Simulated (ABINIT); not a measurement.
Input of an ABINIT 10.8.3 (patched build) run:

The input run.abi:

```
# Datasets: one volume each
ndtset 7
getwfk -1
scalecart1 3*0.9795861087
scalecart2 3*0.9864848297
scalecart3 3*0.9932883884
scalecart4 3*1.0000000000
scalecart5 3*1.0066227096
scalecart6 3*1.0131594038
scalecart7 3*1.0196128224

# Pseudopotentials
pp_dirpath "./"
pseudos "Hf.GGA_PBE-JTH.xml, Zr.GGA_PBE-JTH.xml, C.GGA_PBE-JTH.xml"

# Structure
acell 3.30629832 3.30629832 4.6678928 Angstrom
rprim
     1.0000000000     0.0000000000     0.0000000000
     0.0000000000     1.0000000000     0.0000000000
     0.0000000000     0.0000000000     1.0000000000
ntypat 3
znucl 72 40 6
natom 4
typat 1 2 3 3
xred
     0.0000000000     0.0000000000     0.0000000000
     0.5000000000     0.5000000000     0.5000000000
     0.5000000000     0.5000000000     0.0000000000
     0.0000000000     0.0000000000     0.5000000000

# Plane-wave basis
ecut 19.0
pawecutdg 38.0

# k points
kptopt 1
ngkpt 8 8 6
nshiftk 1
shiftk 0.0 0.0 0.0

# Exchange and correlation
ixc 11

# Bands and occupations
nband 20
occopt 3
tsmear 0.05 eV

# SCF cycle
nstep 100
tolvrs 1.0e-9

# Output
iomode 3
prtwf 1
prtden 0
prteig 0
prtebands 0
enunit 1
```

Potentials or basis: JTH PAW PBE v2.0.

Command:

```sh
$ abinit run.abi > log 2>&1
```

Estimate the bulk modulus at fixed shape and positions.

230 GPa.

Estimate the pressure derivative of the bulk modulus.

3.9.

What does it give for the equilibrium volume?

12.81 Å³/atom.

Energy against volume, from the lowest point:
```csv
volume (Å³/atom),energy (meV/atom)
11.991,41.94
12.247,19.18
12.502,5.49
12.757,0.00
13.012,2.09
13.267,10.71
13.522,25.65
```

Caveat: pressures at fixed basis lie under the slope of the energies; the cell was scaled at fixed shape and fractional positions, which overstates the stiffness of a crystal with free parameters, most of all of layers and chains. The run has no spin-orbit coupling, so splittings on Hf are missing.

Timing: the PBE equation of state behind this (4 atoms in its input) took 5.9 min (wall time) on one thread of Arm Neoverse V1. The host was shared, so the time is rough.
